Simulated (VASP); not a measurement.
Runs of VASP 6.6.1 on MgSe. Symmetry: Fm-3m, No. 225, cubic system. Conventional cell: a = 5.451 Å, b = 5.451 Å, c = 5.451 Å, α = 90.00°, β = 90.00°, γ = 90.00°. Se (site symmetry m-3m) has 6 Mg at 2.73 Å as nearest neighbours. Mg (site symmetry m-3m) has 6 Se at 2.73 Å as nearest neighbours. 

| task | level | potentials or basis | spin | k mesh | cutoff (eV) | smearing | cutoff of the response function | frequency points | empty bands | GW scheme | GW iterations | mesh quality | gap on the mesh (eV) | pressure (GPa) |
| --- | --- | --- | --- | --- | --- | --- | --- | --- | --- | --- | --- | --- | --- | --- |
| single point | PBEsol | VASP PAW PBE potentials, release 64 (Se, Mg) | off | 8 × 8 × 8 | 520 | gaussian 0.1 eV | - | - | - | - | - | not flagged | 1.76 | -0.1 |
| single point | PBE | VASP PAW PBE potentials, release 64 (Se_GW, Mg_GW) | off | 4 × 4 × 4 | 400 | gaussian 0.02 eV | - | - | - | - | - | coarse | 1.77 | 2.3 |
| band structure | HSE03 | VASP PAW PBE potentials, release 64 (Se, Mg) | off | 6 × 6 × 6 | 520 | gaussian 0.02 eV | - | - | - | - | - | not flagged | 2.46 | 0.4 |
| band structure | r2SCAN-EpsX | VASP PAW PBE potentials, release 64 (Se, Mg) | off | 6 × 6 × 6 | 520 | gaussian 0.02 eV | - | - | - | - | - | not flagged | 3.25 | 0.0 |
| band structure | TB-mBJ | VASP PAW PBE potentials, release 64 (Se, Mg) | off | 8 × 8 × 8 | 520 | gaussian 0.02 eV | - | - | - | - | - | not flagged | (c) | - |
| single point | PBE | VASP PAW PBE potentials, release 64 (Se_GW, Mg_GW) | off | 5 × 5 × 5 | 500 | gaussian 0.02 eV | - | - | - | - | - | not flagged | 2.20 | 2.0 |
| band structure | HSE06 | VASP PAW PBE potentials, release 64 (Se, Mg) | off | 6 × 6 × 6 | 520 | gaussian 0.02 eV | - | - | - | - | - | not flagged | (a) | 0.2 |
| single point | PBE | VASP PAW PBE potentials, release 64 (Se, Mg) | off | 8 × 8 × 8 | 520 | gaussian 0.014 eV | - | - | - | - | - | not flagged | 1.80 | 1.9 |
| band structure | LDA | VASP PAW LDA potentials, release 64 (Se, Mg) | off | 8 × 8 × 8 | 520 | gaussian 0.02 eV | - | - | - | - | - | not flagged | 1.65 | (b) |
| single point | PBEsol | VASP PAW PBE potentials, release 64 (Se, Mg_pv) | off | 8 × 8 × 8 | 520 | gaussian 0.02 eV | - | - | - | - | - | not flagged | 1.77 | 0.0 |

Alike in all rows: cell as given.

Estimate the missing entries.

(a) 2.67; (b) -2.4; (c) 2.79.

Caveats: some runs use coarse meshes; the PAW data sets were made with another functional, which shifts forces and pressure a little (some runs); an odd mesh through Γ misses points on the zone boundary, where band edges often lie (some runs).

A k mesh can miss the band edges, and the runs leave out spin-orbit coupling on Se.

Not every run made on this cell is shown here.

Wall-clock times with 2 atoms in the input: PBE single point (3 runs), 4.2 to 9.2 s each on one MPI rank; PBEsol single point (2 runs), 10 to 12 s each on one MPI rank; LDA band structure, 68 s on one MPI rank; TB-mBJ band structure, 2.5 min on one MPI rank; HSE03 band structure, 3.8 min on 4 MPI ranks; HSE06 band structure, 4.1 min on 4 MPI ranks; r2SCAN-EpsX band structure, 4.2 min on 4 MPI ranks. They ran on various Intel Xeon processors. Launch command of the longest: `mpirun -np 4 vasp_std > vasp.out`. This isn't a like-for-like benchmark. The hosts were shared with other jobs, which can slow a run.
